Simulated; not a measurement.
## H₂O on several surfaces: where does it stick?

Plane-wave DFT, PBE+D3(BJ), scalar-relativistic PAW potentials, cutoff 420 eV, no spin-orbit coupling; no spin polarisation. One H₂O on the relaxed slab of each surface, relaxed from 2 to 3 starts; the lowest end is kept. E_ads counts from the clean slab and the free molecule, negative is bound, no zero-point or thermal terms.

| surface | area per molecule (Å²) | slab thickness (Å) |
| --- | --- | --- |
| Ta (Im-3m)(100), top plane Ta | 43 | 4.9 |
| CoSi₂ (Fm-3m)(111), top plane Si | 49 | 4.6 |
| MoS₂ (R3m)(001), top plane S | 34 | 3.1 |

Order the surfaces by binding, and say what becomes of the molecule.

| surface | E_ads (eV) | ends as | lowest atom over the slab (Å) |
| --- | --- | --- | --- |
| Ta (Im-3m)(100), top plane Ta | -0.96 | one piece | 1.91 |
| CoSi₂ (Fm-3m)(111), top plane Si | -0.32 | one piece | 2.05 |
| MoS₂ (R3m)(001), top plane S | -0.17 | one piece | 2.37 |

What does that mean for selective growth or etching at 600 K?

Where it stays in one piece the residence time is τ = 10⁻¹³ s × exp(−E_ads/k_BT): Ta (Im-3m)(100), top plane Ta 10^-5 s, CoSi₂ (Fm-3m)(111), top plane Si 10^-10 s, MoS₂ (R3m)(001), top plane S 10^-12 s. The spread of 0.79 eV between the strongest and the weakest surface is 15 k_BT, which favours Ta (Im-3m)(100), top plane Ta. Selectivity in a process also hangs on barriers, coverage, defects and the groups that really cover the surface; few starts were tried, so lower ends can exist.

Spin-orbit coupling, left out, matters for the members with heavy elements. Spin was left out for CoSi₂ (Fm-3m)(111), top plane Si, where a magnetic state may lie lower. Slabs are thin, meshes coarse (errors of a tenth or two of an eV), and their faces ideal or simply closed, not reconstructed as in a reactor.

Cost: about 170 core-minutes for the runs cited, on Arm Neoverse V1, Intel Xeon Platinum 8488C (Sapphire Rapids), Arm Neoverse V2 (shared hosts).